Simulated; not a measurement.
# Ta2O5 (Pmmm): relaxation of the atoms with PBE

Aim: the relaxation of the atoms of Ta2O5 with PBE.

All numbers are computed with an electronic-structure code; they aren't measurements. Logs are shortened: lines on timing, memory, paths and dates and some standing lists are left out, and cuts for length are marked.

## (1) The cell of the first run

The structure is orthorhombic, space group Pmmm (No. 47). Conventional cell: a = 3.530 Å, b = 3.741 Å, c = 6.217 Å, α = 90.00°, β = 90.00°, γ = 90.00°. Ta (site symmetry mmm) is surrounded by 6 O at 1.76 to 1.98 Å. Ta (site symmetry mmm) has 6 O at 1.87 to 2.09 Å as nearest neighbours. O (site symmetry mmm) is surrounded by 2 Ta at 1.87 Å. O (site symmetry mmm) is surrounded by 2 Ta at 1.76 Å. Around O (site symmetry mmm) lie 2 Ta at 1.87 Å. O (site symmetry mm2) has 3 Ta at 1.98 to 2.09 Å and 1 O at 2.25 Å as nearest neighbours.

## (2) Relaxation of the atoms, PBE (strained by -4 %)

Input file input.yaml:

```yaml
crystal:
  lattice:
    - [3.52992, 0.0, 0.0]
    - [0.0, 3.74112, 0.0]
    - [0.0, 0.0, 6.217]
  atoms:
    - { symbol: Ta, position: [0.0, 0.0, 0.0] }
    - { symbol: Ta, position: [0.5, 0.0, 0.5] }
    - { symbol: O, position: [0.0, 0.5, 0.0] }
    - { symbol: O, position: [0.5, 0.0, 0.0] }
    - { symbol: O, position: [0.5, 0.5, 0.5] }
    - { symbol: O, position: [0.0, 0.0, 0.681] }
    - { symbol: O, position: [0.0, 0.0, 0.319] }
hamiltonian:
  xc: pbe
  pseudopotentials: { kind: paw }
kpoints:
  mp_grid: { grid: [5, 5, 4] }
scf:
  occupations: { method: fermi_dirac, width: 0.05 }
output:
  forces: true
  stress: true
  eigenvalues: true
  write_density: true
  write_potential: true
  elf: true
  volumetric_format: npy
relax:
  f_tol: 0.01
  max_steps: 40
```

Potentials or basis: built-in PAW.

Started as:

```
> dft run input.yaml --threads 4 --pin off --max-ram 11264MiB --backend cpu --events-out ev --progress --plain --runs-dir out
```

Standard output:

```text
Warning: output.stress: scf.convergence.dr2_threshold = 1e-7 eV (the SCF's general default) is looser than the 7e-10 eV advised for a printed stress (1e-10 eV for each atom of the cell: 7). What an SCF threshold leaves in a stress goes as its square root, and in the free energy as the threshold itself, and one threshold admits the most on a small cell: of the crystals measured, under no hybrid functional and no lock of the moments, on runs that ended without the residual-converged pass, on stresses that held no estimate of that error, the worst erred by over 100 MPa in a component at 1e-7 eV an atom and by under 5 at 1e-10. Every solve of this run answers to scf.convergence.dr2_threshold, and the tensor of one is reported: a single SCF on the reported geometry and on this run's grids (its basis.xc_grid and basis.ecutrho_ratio typed), with scf.convergence.dr2_threshold at 7e-10 eV or tighter, prints it and tightens no other solve. Else set scf.convergence.dr2_threshold to 7e-10 eV or tighter. The threshold is an SCF's pass mark: one that does not reach it within its budget of iterations ends unconverged, or closes short of it on a stop that the run arms, and scf.convergence.dr2_threshold's page says what that costs each kind of run
Warning: RAYON_NUM_THREADS=4 ignored (pool sized by the plan → 4); use --threads N
Engine: dft, x86_64-unknown-linux-gnu
Pseudopotentials: kind: paw
Pseudopotential: Ta, paw, valence charge 13, recommended cutoff 420 eV (normal), Ta.paw
Pseudopotential: O, paw, valence charge 6, recommended cutoff 420 eV (normal), O.paw
Functional definition: PBE
  parameter kappa = 0.804
  parameter beta = 0.06672455060314922
  exchange = pbe_x(kappa = kappa, mu = beta*pi^2/3)
  correlation = pbe_c(beta = beta)
Crystal: 7 atoms, lattice volume = 82.101 Å³
Basis set: ecut = 420 eV, 1599 PW (Γ), exchange–correlation on 48×54×90 points (8 copies of the dense FFT grid, shifted against one another)
Bands: 35, of which v1, the nominal top of the filled ones, is band 28 counted from 1 (27 counted from 0)
Symmetry: 8 space group operations
Space group: Pmmm (ITA 47), of the structure as read, at distance tolerance 4.3e-5 Å
k-points: 27 of 100
Non-local potential: Ta, projectors of the file, l = 0: 3, l = 1: 2, l = 2: 2, l = 3: 1
Non-local potential: O, projectors of the file, l = 0: 2, l = 1: 2, l = 2: 1
PAW form: soft (Blöchl's): semilocal exchange-correlation on the pseudo side does not see the compensation charge
PAW one-centre angular grid: Ta, 590 points (default); XC on 64 Gauss nodes
PAW one-centre angular grid: O, 110 points (default); XC on 64 Gauss nodes
Initial density: superposition of atomic densities (neutral atoms: chi_scale 0, normalization atom), corrected by the library's trained network
Initial wavefunctions: pseudopotential atomic-orbital guess
Functional: x = pbe(κ = 0.804, μ = 0.2195149727645171), c = pbe(β = 0.06672455060314922)
SCF iter   1: F=—  HF=-22705.752062 eV  |F-HF|=—  |Δ(HF+E_count)|=         —  Δρ=8.88e-3  dr2=5.92e-2  ethr=1.77e-3  ⟨swp⟩=6.0  Hψ=3954  notcnv=0  defer=1
preconditioner: auto → Resta (q_TF=auto, 2.560 Å⁻¹)  ε∞=5.9  [insulator: Δε(μ)=1.043 eV  Ē_g=11.725 eV  σ=0.050 eV  W_gap=1.00  n_scr=20 (ndim 8)  ℏωp=25.9 eV  f_vac=0.080  D(μ)=0.00/eV (n_scr^D=0)  ε∞_Penn≈5.9]
SCF iter   2: F=—  HF=-22705.741113 eV  |F-HF|=—  |Δ(HF+E_count)|=   1.09e-2  Δρ=4.14e-3  dr2=9.06e-3  ethr=1.06e-4  ⟨swp⟩=2.0  Hψ=1641  notcnv=0  defer=37
SCF iter   3: F=—  HF=-22705.740418 eV  |F-HF|=—  |Δ(HF+E_count)|=   6.96e-4  Δρ=2.07e-3  dr2=3.16e-3  ethr=1.62e-5  ⟨swp⟩=2.6  Hψ=1302  notcnv=0  defer=37
SCF iter   4: F=—  HF=-22705.740325 eV  |F-HF|=—  |Δ(HF+E_count)|=   9.32e-5  Δρ=4.95e-4  dr2=1.96e-4  ethr=5.64e-6  ⟨swp⟩=3.0  Hψ=1833  notcnv=0  defer=37
SCF iter   5: F=—  HF=-22705.739989 eV  |F-HF|=—  |Δ(HF+E_count)|=   3.36e-4  Δρ=2.72e-4  dr2=5.21e-5  ethr=3.50e-7  ⟨swp⟩=2.0  Hψ=1434  notcnv=0  defer=37
SCF iter   6: F=—  HF=-22705.739994 eV  |F-HF|=—  |Δ(HF+E_count)|=   5.00e-6  Δρ=7.35e-5  dr2=5.37e-6  ethr=9.31e-8  ⟨swp⟩=2.0  Hψ=1316  notcnv=0  defer=37
SCF iter   7: F=-22705.739996 eV  HF=-22705.739997 eV  |F-HF|=4.08e-7  |Δ(HF+E_count)|=   2.69e-6  Δρ=3.62e-5  dr2=9.18e-7  ethr=4.46e-9  ⟨swp⟩=15.2  Hψ=7752  notcnv=0
SCF 1 converged in 7 iterations: F = -22705.739996 eV  dr2 = 9.18e-7
relax step   1: F+E_penalty+E_count = -22705.73999611 eV  Δ(F+E_penalty+E_count) = +0.000e0 eV  max|allowed force component| = 6.240e-1 eV/Å  Δτ_max = 0.0000 Å  (7 SCF iters, dr2 threshold 2.50e-6 eV, accepted)
Initial density: handed on by an earlier stage of this run
Initial wavefunctions: those handed on with the density
iter 1 solved again at ethr=4.54e-6 eV; its pass at ethr=3.10e-3 eV (dr2=2.54e-3 eV) is discarded
SCF iter   1: F=—  HF=-22705.748401 eV  |F-HF|=—  |Δ(HF+E_count)|=         —  Δρ=1.33e-3  dr2=2.59e-3  ethr=4.54e-6  ⟨swp⟩=2.0  Hψ=2705  notcnv=0  defer=30
preconditioner: auto → Resta (q_TF=auto, 2.560 Å⁻¹)  ε∞=6.0  [insulator: Δε(μ)=0.819 eV  Ē_g=11.641 eV  σ=0.050 eV  W_gap=1.00  n_scr=20 (ndim 8)  ℏωp=25.9 eV  f_vac=0.082  D(μ)=0.00/eV (n_scr^D=0)  ε∞_Penn≈6.0]
SCF iter   2: F=—  HF=-22705.747546 eV  |F-HF|=—  |Δ(HF+E_count)|=   8.55e-4  Δρ=6.40e-4  dr2=6.90e-4  ethr=4.54e-6  ⟨swp⟩=2.0  Hψ=1003  notcnv=0  defer=30
SCF iter   3: F=—  HF=-22705.747363 eV  |F-HF|=—  |Δ(HF+E_count)|=   1.84e-4  Δρ=2.26e-4  dr2=6.09e-5  ethr=1.23e-6  ⟨swp⟩=2.0  Hψ=1246  notcnv=0  defer=30
SCF iter   4: F=-22705.747344 eV  HF=-22705.747350 eV  |F-HF|=5.25e-6  |Δ(HF+E_count)|=   1.31e-5  Δρ=9.29e-5  dr2=9.34e-6  ethr=4.35e-8  ⟨swp⟩=16.0  Hψ=8996  notcnv=0
SCF 2 converged in 4 iterations: F = -22705.747344 eV  dr2 = 9.34e-6
relax step   2: F+E_penalty+E_count = -22705.74734426 eV  Δ(F+E_penalty+E_count) = -7.348e-3 eV  max|allowed force component| = 1.653e-1 eV/Å  Δτ_max = 0.0161 Å  (4 SCF iters, dr2 threshold 2.43e-5 eV, accepted)
SCF iter   1: F=—  HF=-22705.748262 eV  |F-HF|=—  |Δ(HF+E_count)|=         —  Δρ=3.26e-4  dr2=1.05e-4  ethr=2.05e-6  ⟨swp⟩=2.0  Hψ=1852  notcnv=0  defer=18
preconditioner: auto → Resta (q_TF=auto, 2.560 Å⁻¹)  ε∞=6.0  [insulator: Δε(μ)=0.870 eV  Ē_g=11.644 eV  σ=0.050 eV  W_gap=1.00  n_scr=20 (ndim 8)  ℏωp=25.9 eV  f_vac=0.082  D(μ)=0.00/eV (n_scr^D=0)  ε∞_Penn≈6.0]
SCF iter   2: F=—  HF=-22705.747917 eV  |F-HF|=—  |Δ(HF+E_count)|=   3.44e-4  Δρ=1.45e-4  dr2=2.27e-5  ethr=1.87e-7  ⟨swp⟩=2.8  Hψ=1758  notcnv=0  defer=18
SCF iter   3: F=—  HF=-22705.747912 eV  |F-HF|=—  |Δ(HF+E_count)|=   5.32e-6  Δρ=6.08e-5  dr2=2.48e-6  ethr=4.06e-8  ⟨swp⟩=2.0  Hψ=1281  notcnv=0  defer=18
SCF iter   4: F=-22705.747912 eV  HF=-22705.747911 eV  |F-HF|=4.33e-8  |Δ(HF+E_count)|=   5.13e-7  Δρ=1.27e-5  dr2=7.27e-8  ethr=3.05e-9  ⟨swp⟩=14.3  Hψ=7148  notcnv=0
SCF 3 converged in 4 iterations: F = -22705.747912 eV  dr2 = 7.27e-8
relax step   3: F+E_penalty+E_count = -22705.74791152 eV  Δ(F+E_penalty+E_count) = -5.673e-4 eV  max|allowed force component| = 2.312e-4 eV/Å  Δτ_max = 0.0034 Å  (4 SCF iters, dr2 threshold 1.71e-6 eV, accepted)
iter 1 solved again at ethr=5.36e-10 eV; its pass at ethr=3.10e-3 eV (dr2=3.00e-7 eV) is discarded
SCF iter   1: F=—  HF=-22705.748234 eV  |F-HF|=—  |Δ(HF+E_count)|=         —  Δρ=3.37e-5  dr2=2.94e-7  ethr=5.36e-10  ⟨swp⟩=2.2  Hψ=3185  notcnv=0
preconditioner: auto → Resta (q_TF=auto, 2.560 Å⁻¹)  ε∞=6.0  [insulator: Δε(μ)=0.860 eV  Ē_g=11.643 eV  σ=0.050 eV  W_gap=1.00  n_scr=20 (ndim 8)  ℏωp=25.9 eV  f_vac=0.082  D(μ)=0.00/eV (n_scr^D=0)  ε∞_Penn≈6.0]
SCF iter   2: F=—  HF=-22705.747912 eV  |F-HF|=—  |Δ(HF+E_count)|=   3.22e-4  Δρ=1.69e-5  dr2=1.28e-7  ethr=5.26e-10  ⟨swp⟩=3.0  Hψ=2196  notcnv=0
SCF iter   3: F=-22705.747912 eV  HF=-22705.747912 eV  |F-HF|=1.82e-8  |Δ(HF+E_count)|=   5.37e-9  Δρ=9.21e-6  dr2=2.94e-8  ethr=1.79e-10  ⟨swp⟩=8.4  Hψ=5629  notcnv=0
SCF 4 converged in 3 iterations: F = -22705.747912 eV  dr2 = 2.94e-8
relax step   4: F+E_penalty+E_count = -22705.74791153 eV  Δ(F+E_penalty+E_count) = -5.763e-9 eV  max|allowed force component| = 2.066e-4 eV/Å  Δτ_max = 0.0000 Å  (3 SCF iters, accepted)
SCF converged after 3 iterations
Free energy (F): -22705.747912 eV
Harris-Foulkes:  -22705.747912 eV  (|F-HF|=1.82e-8)
Internal energy: -22705.747882 eV  (E = F + TS)
E sigma→0 (E₀):  -22705.747897 eV
Entropy (-TS):   -0.000029 eV (-0.004 meV/atom)
Fermi energy:    10.706041 eV
--- Per-component energies (eV) ---
  E_band       = -408.682258
  E_kinetic    = 1624.026283
  E_local      = -3624.959935  (includes V_loc(G=0)·N_el)
  E_nonlocal   = 272.979684
  E_hartree    = 1305.546982
  E_xc         = -807.933492
  E_vxc        = -881.348796  (∫ρ·V_xc dr)
  E_paw        = -17588.951323  (= ΣΔE_a)
  E_vpaw       = -410.486807  (= ΣTr[D̂ρ^β])
  E_aug_tail   = 0.012967  (compensation charges beyond the density's cutoff)
  E_ewald      = -3886.469048
  E_smearing   = -0.000029  (= −TS)
  E_closure    = 0.000000  (closes the sum)
  Σ components = -22705.747912   (vs F -22705.747912, Δ=0.00e0)
--- Forces (eV/Å), atoms counted from 1 ---
  atom   1  Ta     0.00000000     0.00000000     0.00000000
  atom   2  Ta     0.00000000     0.00000000    -0.00000000
  atom   3  O      0.00000000     0.00000000     0.00000000
  atom   4  O      0.00000000     0.00000000    -0.00000000
  atom   5  O      0.00000000     0.00000000    -0.00000000
  atom   6  O     -0.00000000     0.00000000     0.00020665
  atom   7  O      0.00000000     0.00000000    -0.00020665
  max |Σ_I F_I| component: 2.71e-20 eV/Å
--- Stress (GPa, compression-positive) ---
       48.330141       0.000000       0.000000
        0.000000      41.081781      -0.000000
        0.000000      -0.000000      26.489966
  P = ⅓ Tr σ = 38.6340 GPa (386.340 kbar)
--- Band table (eV; the first three rows and the last of 27) ---
  k-point 0: bands = ["-59.1481", "-56.5471", "-25.8124", "-25.6454", "-25.4372", "-23.7578", "-23.4422", "-23.2372", "-9.3646", "-8.8942", "-8.6104", "-7.1065", "-6.9109", "2.8665", "3.9517", "6.2964", "6.4306", "6.6330", "6.8343", "7.2748", "7.6431", "7.9301", "8.2524", "8.6731", "8.8489", "9.3503", "9.8122", "9.8514", "11.2177", "11.6012", "12.0796", "12.8830", "13.0904", "14.2677", "16.0327"]
  k-point 1: bands = ["-59.1481", "-56.5471", "-25.8103", "-25.6454", "-25.4370", "-23.7580", "-23.4464", "-23.2373", "-9.2431", "-8.9175", "-8.5300", "-7.2525", "-7.0420", "3.4130", "4.0487", "6.2775", "6.3533", "6.5275", "6.9149", "7.1060", "7.7455", "7.8766", "8.1017", "8.1726", "8.8107", "8.9625", "9.8027", "9.8486", "11.6094", "11.6298", "12.2311", "13.0773", "13.2455", "14.0693", "16.6745"]
  k-point 2: bands = ["-59.1481", "-56.5471", "-25.8082", "-25.6454", "-25.4369", "-23.7581", "-23.4506", "-23.2373", "-9.0903", "-8.9697", "-8.3703", "-7.5857", "-7.0623", "4.1463", "4.1610", "6.1051", "6.4593", "6.5402", "6.9575", "6.9701", "6.9980", "7.8323", "7.9530", "7.9904", "8.7822", "8.8505", "9.7944", "9.8469", "11.6178", "12.0472", "12.4151", "13.0640", "13.6303", "13.8392", "17.3822"]
  k-point 26: bands = ["-59.1440", "-56.5437", "-25.7969", "-25.7728", "-25.6133", "-24.1109", "-23.4139", "-23.3960", "-8.0010", "-7.6167", "-7.1225", "-6.1187", "-5.3145", "2.9352", "3.1956", "3.2956", "3.8506", "4.2497", "4.8984", "5.5219", "5.6345", "5.7837", "6.7204", "6.8025", "6.9443", "7.8790", "9.2934", "10.2436", "11.8762", "14.3648", "14.8708", "15.1593", "16.7078", "16.9988", "18.4378"]
--- Relaxed structure (4 steps of the walk, 4 accepted, 0 SCFs on fresh bases) ---
  F+E_penalty+E_count = -22705.74791153 eV   max|allowed force component| = 2.066e-4 eV/Å
  atoms:
    - { symbol: Ta, position: [-2.0350451949431263e-34, 0.0, 3.09784453013871e-35] }
    - { symbol: Ta, position: [0.49999999999999994, 0.0, 0.5] }
    - { symbol: O, position: [-1.7792944523111354e-34, 0.49999999999999994, 3.09784453013871e-35] }
    - { symbol: O, position: [0.49999999999999994, 0.0, 3.09784453013871e-35] }
    - { symbol: O, position: [0.49999999999999994, 0.49999999999999994, 0.5] }
    - { symbol: O, position: [1.2556143602551543e-34, 0.0, 0.678957074936055] }
    - { symbol: O, position: [7.782129740087718e-35, 0.0, 0.321042925063945] }
```

Wall time 2.9 s (4 threads of Intel Xeon Platinum 8488C (Sapphire Rapids), shared host); peak memory 0.49 GiB.

Results:

| Property | Result |
| --- | --- |
| Free energy | -22705.7479 eV |
| Energy gained by relaxing | 1.1 meV/atom |
| Ionic steps | 4 |
| Pressure after relaxing | 38.6 GPa |
| Band gap on the k mesh | 0.86 eV, indirect (least direct gap 1.16 eV) |

Step by step:
```
step  energy change (eV)  largest force (eV/Å)
   1              0.0000                0.6240
   2             -0.0073                0.1653
   3             -0.0079                0.0002
   4             -0.0079                0.0002
```

Final structure:
```
Ta O
1.0
     3.52992    0.00000    0.00000
     0.00000    3.74112    0.00000
     0.00000    0.00000    6.21700
Ta O
2 5
Direct
  0.00000 0.00000 0.00000
  0.50000 0.00000 0.50000
  0.00000 0.50000 0.00000
  0.50000 0.00000 0.00000
  0.50000 0.50000 0.50000
  0.00000 0.00000 0.67896
  0.00000 0.00000 0.32104
```

Caveat: odd divisions of the mesh miss points on the zone boundary, where band edges often lie, so the gap on the mesh can be too wide; the pressure holds a Pulay correction of +0.7 GPa for the finite cutoff; spin-orbit coupling is left out, which moves the levels of the heavy elements; the thresholds are loose for stress. A k mesh can miss the band edges.
